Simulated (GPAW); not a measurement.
# Al (Fm-3m) in GPAW: notebook

Aim: see how the results for Al move with the level of theory and the settings. Levels: revPBE+D3(BJ), PBE, BEEF-vdW. Tasks: equation of state, band structure.

All numbers are computed with GPAW 26.7.0; they aren't measurements. Logs are shortened: lines on timing, memory, paths and dates and some standing lists are left out, and cuts for length are marked. The log counts tension as positive stress, the text compression.

**Measured values to compare with.**

“The interpretation of polycrystalline coherent inelastic neutron scattering from aluminium”, 2013, pmc:3831299 quotes, for a bulk crystal of Al: bulk modulus 76.9 GPa.

How close the calculation comes is told below.

### Step 1. Starting point

The structure is cubic, space group Fm-3m (No. 225). Conventional cell: a = 4.050 Å, b = 4.050 Å, c = 4.050 Å, α = 90.00°, β = 90.00°, γ = 90.00°. Around Al (site symmetry m-3m) lie 12 Al at 2.86 Å.

### Step 2. Equation of state, revPBE+D3(BJ)

run.py reads:

```python
from ase.calculators.mixing import SumCalculator
from ase.eos import EquationOfState
from ase.io import Trajectory, read
from ase.units import GPa
from dftd3.ase import DFTD3
from gpaw import GPAW, PW

atoms = read('POSCAR')

traj = Trajectory('eos.traj', 'w')
volumes, energies = [], []
for x in [0.94, 0.96, 0.98, 1.0, 1.02, 1.04, 1.06]:
    a = atoms.copy()
    a.set_cell(atoms.cell * x**(1 / 3), scale_atoms=True)
    calc = GPAW(mode=PW(600),
                xc='revPBE',
                kpts={'size': (11, 11, 11), 'gamma': True},
                occupations={'name': 'fermi-dirac', 'width': 0.05},
                nbands=7,
                convergence={'density': 1e-05, 'energy': 1e-05},
                maxiter=150,
                txt=f'eos-{x:.2f}.txt')
    a.calc = SumCalculator([calc, DFTD3(method='revpbe', damping='d3bj')])
    energies.append(a.get_potential_energy())
    volumes.append(a.get_volume())
    p = -a.get_stress()[:3].mean() / GPa
    calc.write(f'eos-{x:.2f}.gpw')
    traj.write(a)
    print(f'{x:.2f} {volumes[-1]:10.4f} A^3 {energies[-1]:14.6f} eV {p:9.3f} GPa', flush=True)

v0, e0, B = EquationOfState(volumes, energies, eos='birchmurnaghan').fit()
print(f'V0 = {v0:.4f} A^3, E0 = {e0:.6f} eV, B0 = {B / GPa:.2f} GPa')
```

POSCAR reads:

```
Al
1.0
    0.0000000000      2.0248050000      2.0248050000
    2.0248050000      0.0000000000      2.0248050000
    2.0248050000      2.0248050000      0.0000000000
Al
1
Direct
    0.0000000000      0.0000000000      0.0000000000
```

Potentials or basis: the program's PAW data sets (release 1.2.1) made for this functional, pw.

Launch:

```sh
$ OMP_NUM_THREADS=1 python run.py
```

Output:

```text
__  _  _
 | _ |_)|_||  |
 |__||  | ||/\| - 26.7.0

Input parameters:
  mode=PW(ecut=600.0),
  convergence={'density': 1e-05, 'energy': 1e-05},
  kpts=MonkhorstPack(size=(11, 11, 11), gamma=True),
  maxiter=150,
  nbands=7,
  occupations=Occupations(name='fermi-dirac', width=0.05),
  xc=XC(name='revPBE')

Diagonalizing LCAO Hamiltonian
Converting LCAO to pw mode

       Al

Atoms  # Å, Bohr magnetons
|   | symbol |        x |        y |        z |    initial magnetic moments |
|---|--------|----------|----------|----------|-----------------------------|
| 0 |     Al | 0.000000 | 0.000000 | 0.000000 | ( 0.0000,  0.0000,  0.0000) |

Unit cell  # Å
| periodic |        x |        y |        z |  lengths |    angles |
|----------|----------|----------|----------|----------|-----------|
|      yes | 0.000000 | 1.983471 | 1.983471 | 2.805051 | 60.000000 |
|      yes | 1.983471 | 0.000000 | 1.983471 | 2.805051 | 60.000000 |
|      yes | 1.983471 | 1.983471 | 0.000000 | 2.805051 | 60.000000 |

Number of symmetries: 48
Symmetry operations  # r_c * U_cc + t_c -> r_c
|    | kind |            matrix            |
|----|------|------------------------------|
|  0 |  σ   |  1, 0, 0,  1, 0,-1,  1,-1, 0 |
|  1 |  C2  |  1, 0, 0,  1,-1, 0,  1, 0,-1 |
|  2 |  E   |  1, 0, 0,  0, 1, 0,  0, 0, 1 |
|  3 |  σ   |  1, 0, 0,  0, 0, 1,  0, 1, 0 |
|  4 |  C4  |  1, 0,-1,  1, 0, 0,  1,-1, 0 |
|  5 |  S6  |  1, 0,-1,  1,-1, 0,  1, 0, 0 |
|  6 |  σ   |  1, 0,-1,  0, 1,-1,  0, 0,-1 |
|  7 |  C3  |  1, 0,-1,  0, 0,-1,  0, 1,-1 |
|  8 |  S6  |  1,-1, 0,  1, 0, 0,  1, 0,-1 |
|  9 |  C4  |  1,-1, 0,  1, 0,-1,  1, 0, 0 |
| 10 |  C3  |  1,-1, 0,  0,-1, 1,  0,-1, 0 |
| 11 |  σ   |  1,-1, 0,  0,-1, 0,  0,-1, 1 |
| 12 |  σ   |  0, 1, 0,  1, 0, 0,  0, 0, 1 |
| 13 |  C4  |  0, 1, 0,  0, 1,-1, -1, 1, 0 |
| 14 |  C3  |  0, 1, 0,  0, 0, 1,  1, 0, 0 |
| 15 |  S6  |  0, 1, 0, -1, 1, 0,  0, 1,-1 |
| 16 |  C2  |  0, 1,-1,  1, 0,-1,  0, 0,-1 |
| 17 |  σ   |  0, 1,-1,  0, 1, 0, -1, 1, 0 |
| 18 |  S4  |  0, 1,-1,  0, 0,-1,  1, 0,-1 |
| 19 |  C4  |  0, 1,-1, -1, 1, 0,  0, 1, 0 |
| 20 |  C3  |  0, 0, 1,  1, 0, 0,  0, 1, 0 |
| 21 |  σ   |  0, 0, 1,  0, 1, 0,  1, 0, 0 |
| 22 |  S6  |  0, 0, 1,  0,-1, 1, -1, 0, 1 |
| 23 |  C4  |  0, 0, 1, -1, 0, 1,  0,-1, 1 |
| 24 |  S4  |  0, 0,-1,  1, 0,-1,  0, 1,-1 |
| 25 |  C3  |  0, 0,-1,  0, 1,-1,  1, 0,-1 |
| 26 |  C2  |  0, 0,-1,  0,-1, 0, -1, 0, 0 |
| 27 |  S6  |  0, 0,-1, -1, 0, 0,  0,-1, 0 |
| 28 |  S4  |  0,-1, 1,  1,-1, 0,  0,-1, 0 |
| 29 |  C4  |  0,-1, 1,  0, 0, 1, -1, 0, 1 |
| 30 |  C2  |  0,-1, 1,  0,-1, 0,  1,-1, 0 |
| 31 |  σ   |  0,-1, 1, -1, 0, 1,  0, 0, 1 |
| 32 |  C3  |  0,-1, 0,  1,-1, 0,  0,-1, 1 |
| 33 |  S6  |  0,-1, 0,  0, 0,-1, -1, 0, 0 |
| 34 |  S4  |  0,-1, 0,  0,-1, 1,  1,-1, 0 |
| 35 |  C2  |  0,-1, 0, -1, 0, 0,  0, 0,-1 |
| 36 |  C2  | -1, 1, 0,  0, 1, 0,  0, 1,-1 |
| 37 |  S6  | -1, 1, 0,  0, 1,-1,  0, 1, 0 |
| 38 |  S4  | -1, 1, 0, -1, 0, 1, -1, 0, 0 |
| 39 |  C3  | -1, 1, 0, -1, 0, 0, -1, 0, 1 |
| 40 |  S6  | -1, 0, 1,  0, 0, 1,  0,-1, 1 |
| 41 |  C2  | -1, 0, 1,  0,-1, 1,  0, 0, 1 |
| 42 |  C3  | -1, 0, 1, -1, 1, 0, -1, 0, 0 |
| 43 |  S4  | -1, 0, 1, -1, 0, 0, -1, 1, 0 |
| 44 |  C2  | -1, 0, 0,  0, 0,-1,  0,-1, 0 |
| 45 |  i   | -1, 0, 0,  0,-1, 0,  0, 0,-1 |
| 46 |  σ   | -1, 0, 0, -1, 1, 0, -1, 0, 1 |
| 47 |  C2  | -1, 0, 0, -1, 0, 1, -1, 1, 0 |

BZ-sampling:
  Number of BZ points: 1331
  Number of IBZ points: 56

  Monkhorst-Pack size: [11, 11, 11]
  Monkhorst-Pack shift: [0, 0, 0]

K-points  # in reciprocal-cell coordinates
|     |                                coordinates |     weight |
|-----|--------------------------------------------|------------|
|   0 | (  0.00000000,   0.00000000,   0.00000000) | 0.00075131 |
|   1 | (  0.09090909,   0.09090909,   0.00000000) | 0.00450789 |
|   2 | (  0.09090909,   0.09090909,   0.09090909) | 0.00601052 |
|   3 | (  0.18181818,   0.09090909,   0.09090909) | 0.00901578 |
|   4 | (  0.18181818,   0.18181818,   0.00000000) | 0.00450789 |
|   5 | (  0.18181818,   0.18181818,   0.09090909) | 0.01803156 |
|   6 | (  0.18181818,   0.18181818,   0.18181818) | 0.00601052 |
|   7 | (  0.27272727,   0.18181818,   0.09090909) | 0.01803156 |
|   8 | (  0.27272727,   0.18181818,   0.18181818) | 0.01803156 |
|   9 | (  0.27272727,   0.27272727,   0.00000000) | 0.00450789 |
| ... |                                            |            |
|  55 | (  0.45454545,   0.45454545,   0.45454545) | 0.00601052 |

Plane wave coefficients: 534
Cutoff: 600.0 eV

Spin-components: 1 (collinear spins)
Bands:           7
Projectors:      5
Spin-degeneracy: 2
Datatype:        complex128

Parallelization:
  kpt:    1
  domain: 1
  band:   1

Density:
  Valence electrons: 3.0
  Components: 1
  Grid points: [16 16 16]
  Charge: 0.0  # |e|

Potential:
  Grid points: [16 16 16]

species:
  Al:
    name:    Aluminium
    Z:       13.0
    valence: 3
    core:    10
    charge:  0.0  # [|e|]
    compensation charges:
      type: gauss
      rc: 0.34  # [Å]
      lmax: 2
    cutoffs:
      filter: 1.91  # [Å]
      core: 2.36  # [Å]
    projectors
    | kind |    occ | energy [eV] | rcut [Å] |
    |------|--------|-------------|----------|
    |   3s |  2.000 |      -7.723 |    1.085 |
    |   3p |  1.000 |      -2.699 |    1.085 |
    |    s |        |      19.489 |    1.085 |
    |    p |        |      24.513 |    1.085 |
    |    d |        |       0.000 |    1.085 |

    Using partial waves for Al as LCAO basis

Reference energy: -6605.764968  # eV

eigensolver:
  PPCG
  Converge bands: occupied
  niter=2

density mixing:
  MSR1-Mixer
  Pratt-step length: 0.05
  Maximum mixing coefficient: 0.75
  Old densities: 10
  SVD Regularization: 0.005
  Good broyden scale: 1.0
  Trust region scale: 1.0
  Backstep threshold: 4.0
  History deletion threshold: 6.0
  Fourier metric: weight=20.0, sigma=0.015

occupation numbers:
  Fermi-Dirac:
    width: 0.0500  # eV

poisson solver:
  ecut: 4800.0  # eV

xc functional:
  name: revPBE with 2 nearest neighbor stencil

convergence criteria:
- Maximum integral of absolute [dens]ity change: 1e-05 electrons / valence electron
- Maximum [total energy] change in last 3 cyles: 1e-05 eV / valence electron
- Maximum integral of absolute [eigenst]ate change: 4e-08 eV^2 / valence electron
maximum number of iterations: 150

SCF iterations
|iter     | |      energy | eigst |  dens |
|---------|-|-------------|-------|-------|
|iter:   1| |   -3.497287 | -0.23 |       |
|iter:   2| |   -3.498161 | -3.49 | -0.98 |
|iter:   3| |   -3.504048 | -3.16 | -1.01 |
|iter:   4| |   -3.505011 | -3.87 | -1.56 |
|iter:   5| |   -3.505024 | -6.11 | -2.92 |
|iter:   6| |   -3.505027c| -6.55 | -3.33 |
|iter:   7| |   -3.505027c| -8.47c| -4.63 |
|iter:   8| |   -3.505027c| -8.70c| -5.12c|

Converged in 8 steps
Energy contributions relative to reference atoms: (reference = -6605.764968)

Energy contributions:
  Kinetic:           5.804367
  Coulomb:          -3.370782
  Zero:             -0.009058
  External:          0.000000
  Xc:               -5.927594
  Entropy:          -0.003918
  Spinorbit:         0.000000
  ----------------------------
  Free energy:      -3.506986
  Extrapolated:     -3.505027

dipole moment: (-6.784716, -6.784716, -6.784716)  # |e|*Ang

Fermi level: 7.783
Eigenvalues  # (at kpt = [0.000, 0.000, 0.000])
| band index |      eig [eV] | occ [0-2] |
|------------|---------------|-----------|
|          0 |        -3.750 |     2.000 |
|          1 |        20.740 |     0.000 |
|          2 |        20.740 |     0.000 |
|          3 |        20.740 |     0.000 |
|          4 |        22.743 |     0.000 |
|          5 |        22.743 |     0.000 |
|          6 |        22.743 |     0.000 |

No gap
No difference between direct/indirect transitions

Stress tensor  # eV/Ang^3
|         x |         y |         z |
|-----------|-----------|-----------|
| -0.041129 |  0.000000 |  0.000000 |
|  0.000000 | -0.041129 |  0.000000 |
|  0.000000 |  0.000000 | -0.041129 |

# Writing to eos-0.94.gpw (mode='')
```

Run time: 37 s. Hardware: 1 thread of Arm Neoverse V1, shared host; peak memory 0.16 GiB.

Results:

- Equilibrium volume: 15.49 Å³/atom (rough: see the caveat)
- Bulk modulus: 94 GPa (rough)

Energy against volume, from the lowest point:
| volume (Å³/atom) | energy (meV/atom) |
| --- | --- |
| 15.607 | 0.00 |
| 15.939 | 3.35 |
| 16.271 | 10.24 |
| 16.603 | 20.30 |
| 16.935 | 33.17 |
| 17.267 | 48.54 |
| 17.599 | 66.12 |

Caveat: the minimum lies near or beyond the end of the volumes run.

### Step 3. Band structure, PBE

run.py reads:

```python
from ase.dft.bandgap import bandgap
from ase.io import read, write
from gpaw import GPAW

atoms = read('Al.cif')

calc = GPAW(mode='lcao',
            h=0.16,
            basis='dz(dzp)',
            xc='PBE',
            kpts={'size': (11, 11, 11), 'gamma': True},
            occupations={'name': 'fermi-dirac', 'width': 0.05},
            convergence={'density': 1e-05, 'energy': 1e-05},
            maxiter=150,
            txt='gpaw.txt')
atoms.calc = calc
energy = atoms.get_potential_energy()
forces = atoms.get_forces()
calc.write('gs.gpw')
write('result.traj', atoms)
print(f'Energy: {energy:.6f} eV')
print('Forces (eV/A):')
print(forces.round(4))
print('Fermi level:', round(calc.get_fermi_level(), 4), 'eV')
print(f'Gap: {bandgap(calc)[0]:.4f} eV, direct: {bandgap(calc, direct=True)[0]:.4f} eV')

path = atoms.cell.bandpath('GXWKGLUWLK,UX', npoints=80, eps=1e-4)
bs_calc = calc.fixed_density(kpts=path, symmetry='off', txt='bands.txt')
bs = bs_calc.band_structure()
bs.write('bs.json')
print(f'Gap on the path: {bandgap(bs_calc)[0]:.4f} eV')
```

Al.cif reads:

```cif
data_Al
_cell_length_a 2.86350669
_cell_length_b 2.86350669
_cell_length_c 2.86350669
_cell_angle_alpha 60.00000000
_cell_angle_beta 60.00000000
_cell_angle_gamma 60.00000000
_space_group_name_H-M_alt 'P1'
_space_group_name_Hall 'P 1'
_space_group_IT_number 1
loop_
_space_group_symop_operation_xyz
'x,y,z'
loop_
_atom_site_label
_atom_site_type_symbol
_atom_site_symmetry_multiplicity
_atom_site_Wyckoff_symbol
_atom_site_fract_x
_atom_site_fract_y
_atom_site_fract_z
_atom_site_occupancy
Al1 Al 1 a 0.0000000000 0.0000000000 0.0000000000 1
```

Potentials or basis: GPAW PAW data sets (gpaw-data 1.2.1), lcao:dz(dzp).

Launch:

```sh
$ OMP_NUM_THREADS=1 python run.py
```

It took 87 s on 1 thread of Arm Neoverse V1, shared host; peak memory 0.15 GiB.

The run converged, but some of its settings lie outside the range that counts as converged, so its numbers aren't taken as properties of the crystal.

Results:

```yaml
Free_energy: -3.4750 eV
Band_gap_along_the_path: none (metal or under the smearing width)
```

Caveat: the real-space grid adds noise to forces; the basis of atomic orbitals isn't converged, which shifts pressures, moduli and gaps.

### Step 4. Equation of state, BEEF-vdW

run.py reads:

```python
from ase.eos import EquationOfState
from ase.io import Trajectory, read
from ase.units import GPa
from gpaw import GPAW, PW

atoms = read('POSCAR')

traj = Trajectory('eos.traj', 'w')
volumes, energies = [], []
for x in [0.94, 0.96, 0.98, 1.0, 1.02, 1.04, 1.06]:
    a = atoms.copy()
    a.set_cell(atoms.cell * x**(1 / 3), scale_atoms=True)
    calc = GPAW(mode=PW(600),
                xc={'name': 'BEEF-vdW', 'backend': 'libvdwxc'},
                kpts={'size': (11, 11, 11), 'gamma': True},
                occupations={'name': 'fermi-dirac', 'width': 0.05},
                nbands=7,
                convergence={'density': 1e-05, 'energy': 1e-05},
                maxiter=150,
                txt=f'eos-{x:.2f}.txt')
    a.calc = calc
    energies.append(a.get_potential_energy(force_consistent=True))
    volumes.append(a.get_volume())
    calc.write(f'eos-{x:.2f}.gpw')
    traj.write(a)
    print(f'{x:.2f} {volumes[-1]:10.4f} A^3 {energies[-1]:14.6f} eV', flush=True)

v0, e0, B = EquationOfState(volumes, energies, eos='birchmurnaghan').fit()
print(f'V0 = {v0:.4f} A^3, E0 = {e0:.6f} eV, B0 = {B / GPa:.2f} GPa')
```

POSCAR is that of step 2.

Potentials or basis: GPAW PAW data sets (gpaw-data 1.2.1), pw.

Launch:

```sh
$ OMP_NUM_THREADS=1 python run.py
```

Output:

```text
__  _  _
 | _ |_)|_||  |
 |__||  | ||/\| - 26.7.0

Input parameters:
  mode=PW(ecut=600.0),
  convergence={'density': 1e-05, 'energy': 1e-05},
  kpts=MonkhorstPack(size=(11, 11, 11), gamma=True),
  maxiter=150,
  nbands=7,
  occupations=Occupations(name='fermi-dirac', width=0.05),
  xc=XC(name='BEEF-vdW', backend='libvdwxc')

Diagonalizing LCAO Hamiltonian
Converting LCAO to pw mode

       Al

Atoms  # Å, Bohr magnetons
|   | symbol |        x |        y |        z |    initial magnetic moments |
|---|--------|----------|----------|----------|-----------------------------|
| 0 |     Al | 0.000000 | 0.000000 | 0.000000 | ( 0.0000,  0.0000,  0.0000) |

Unit cell  # Å
| periodic |        x |        y |        z |  lengths |    angles |
|----------|----------|----------|----------|----------|-----------|
|      yes | 0.000000 | 1.983471 | 1.983471 | 2.805051 | 60.000000 |
|      yes | 1.983471 | 0.000000 | 1.983471 | 2.805051 | 60.000000 |
|      yes | 1.983471 | 1.983471 | 0.000000 | 2.805051 | 60.000000 |

Number of symmetries: 48
Symmetry operations  # r_c * U_cc + t_c -> r_c
|    | kind |            matrix            |
|----|------|------------------------------|
|  0 |  σ   |  1, 0, 0,  1, 0,-1,  1,-1, 0 |
|  1 |  C2  |  1, 0, 0,  1,-1, 0,  1, 0,-1 |
|  2 |  E   |  1, 0, 0,  0, 1, 0,  0, 0, 1 |
|  3 |  σ   |  1, 0, 0,  0, 0, 1,  0, 1, 0 |
|  4 |  C4  |  1, 0,-1,  1, 0, 0,  1,-1, 0 |
|  5 |  S6  |  1, 0,-1,  1,-1, 0,  1, 0, 0 |
|  6 |  σ   |  1, 0,-1,  0, 1,-1,  0, 0,-1 |
|  7 |  C3  |  1, 0,-1,  0, 0,-1,  0, 1,-1 |
|  8 |  S6  |  1,-1, 0,  1, 0, 0,  1, 0,-1 |
[... 117 lines left out ...]

density mixing:
  MSR1-Mixer
  Pratt-step length: 0.05
  Maximum mixing coefficient: 0.75
  Old densities: 10
  SVD Regularization: 0.005
  Good broyden scale: 1.0
  Trust region scale: 1.0
  Backstep threshold: 4.0
  History deletion threshold: 6.0
  Fourier metric: weight=20.0, sigma=0.015

occupation numbers:
  Fermi-Dirac:
    width: 0.0500  # eV

poisson solver:
  ecut: 4800.0  # eV

xc functional:
  name: vdW-BEEF with libvdwxc
  Mode: serial
  Semilocal: BEEVDW with 2 nearest neighbor stencil
  Corresponding non-local functional: vdW-DF2
  Local blocksize: 32 x 32 x 32
  PAW datasets: PBE

convergence criteria:
- Maximum integral of absolute [dens]ity change: 1e-05 electrons / valence electron
- Maximum [total energy] change in last 3 cyles: 1e-05 eV / valence electron
- Maximum integral of absolute [eigenst]ate change: 4e-08 eV^2 / valence electron
maximum number of iterations: 150

SCF iterations
|iter     | |      energy | eigst |  dens |
|---------|-|-------------|-------|-------|
|iter:   1| |  -27.950977 | -0.25 |       |
|iter:   2| |  -27.950981 | -3.60 | -0.96 |
|iter:   3| |  -27.956317 | -3.47 | -0.98 |
|iter:   4| |  -27.957933 | -3.79 | -1.52 |
|iter:   5| |  -27.957952 | -5.80 | -2.81 |
|iter:   6| |  -27.957956c| -6.26 | -3.23 |
|iter:   7| |  -27.957956c| -7.72c| -4.55 |
|iter:   8| |  -27.957956c| -7.93c| -4.97 |
|iter:   9| |  -27.957956c| -9.12c| -6.09c|

Converged in 9 steps
Energy contributions relative to reference atoms: (reference = -6603.423265)

Energy contributions:
  Kinetic:           4.839871
  Coulomb:          -2.487342
  Zero:             -0.004320
  External:          0.000000
  Xc:              -30.304153
  Entropy:          -0.004023
  Spinorbit:         0.000000
  ----------------------------
  Free energy:     -27.959968
  Extrapolated:    -27.957956

dipole moment: (-6.799568, -6.799568, -6.799568)  # |e|*Ang

Fermi level: 7.551
Eigenvalues  # (at kpt = [0.000, 0.000, 0.000])
| band index |      eig [eV] | occ [0-2] |
|------------|---------------|-----------|
|          0 |        -3.979 |     2.000 |
|          1 |        20.545 |     0.000 |
|          2 |        20.545 |     0.000 |
|          3 |        20.545 |     0.000 |
|          4 |        22.505 |     0.000 |
|          5 |        22.505 |     0.000 |
|          6 |        22.505 |     0.000 |

No gap
No difference between direct/indirect transitions
# Writing to eos-0.94.gpw (mode='')
```

stdout:

```text
0.94    15.6066 A^3     -27.959968 eV
0.96    15.9386 A^3     -27.969030 eV
0.98    16.2707 A^3     -27.973990 eV
1.00    16.6027 A^3     -27.975243 eV
1.02    16.9348 A^3     -27.973164 eV
1.04    17.2668 A^3     -27.968100 eV
1.06    17.5989 A^3     -27.960363 eV
V0 = 16.5561 A^3, E0 = -27.975271 eV, B0 = 81.09 GPa
```

eos-0.98.txt:

```text
SCF iterations
|iter     | |      energy | eigst |  dens |
|---------|-|-------------|-------|-------|
|iter:   1| |  -27.968537 | -0.26 |       |
|iter:   2| |  -27.968504 | -3.60 | -0.95 |
|iter:   3| |  -27.970809 | -3.76 | -0.97 |
|iter:   4| |  -27.971957 | -3.84 | -1.52 |
|iter:   5| |  -27.971972 | -5.81 | -2.83 |
|iter:   6| |  -27.971974c| -6.28 | -3.25 |
|iter:   7| |  -27.971974c| -7.74c| -4.54 |
|iter:   8| |  -27.971974c| -7.94c| -4.97 |
|iter:   9| |  -27.971974c| -9.14c| -6.11c|

Converged in 9 steps
Energy contributions relative to reference atoms: (reference = -6603.423265)

Energy contributions:
  Kinetic:           3.289258
  Coulomb:          -1.325651
  Zero:             -0.002554
  External:          0.000000
  Xc:              -29.931012
  Entropy:          -0.004031
  Spinorbit:         0.000000
  ----------------------------
  Free energy:     -27.973990
  Extrapolated:    -27.971974

dipole moment: (-6.898417, -6.898417, -6.898417)  # |e|*Ang

Fermi level: 7.152
Eigenvalues  # (at kpt = [0.000, 0.000, 0.000])
| band index |      eig [eV] | occ [0-2] |
|------------|---------------|-----------|
|          0 |        -4.092 |     2.000 |
|          1 |        19.896 |     0.000 |
|          2 |        19.896 |     0.000 |
|          3 |        19.896 |     0.000 |
|          4 |        21.534 |     0.000 |
|          5 |        21.534 |     0.000 |
|          6 |        21.534 |     0.000 |

No gap
No difference between direct/indirect transitions
# Writing to eos-0.98.gpw (mode='')
```

It took 43 s on 1 thread of Arm Neoverse V1, shared host; peak memory 0.19 GiB.

What came out:

```
Equilibrium volume                      : 16.56 Å³/atom
Bulk modulus                            : 81 GPa
Pressure derivative of the bulk modulus : 4.3
```

Energy against volume, from the lowest point:
| volume (Å³/atom) | energy (meV/atom) |
| --- | --- |
| 15.607 | 15.28 |
| 15.939 | 6.21 |
| 16.271 | 1.25 |
| 16.603 | 0.00 |
| 16.935 | 2.08 |
| 17.267 | 7.14 |
| 17.599 | 14.88 |

Caveat: the PAW data sets were made with another functional, which shifts forces and pressure a little.

### Step 5. Comparison with measurements

Step 4. Against the measured bulk modulus of Al, 76.9 GPa (quoted in “The interpretation of polycrystalline coherent inelastic neutron scattering from aluminium”, 2013, pmc:3831299), the calculated 81 GPa is off by +5.5 %. The fit is for a static lattice scaled at fixed shape and fixed fractional positions. The cell as given is a measured one (16.60 Å³/atom); BEEF-vdW puts the equilibrium volume -0.3 % from it, thermal expansion not counted.
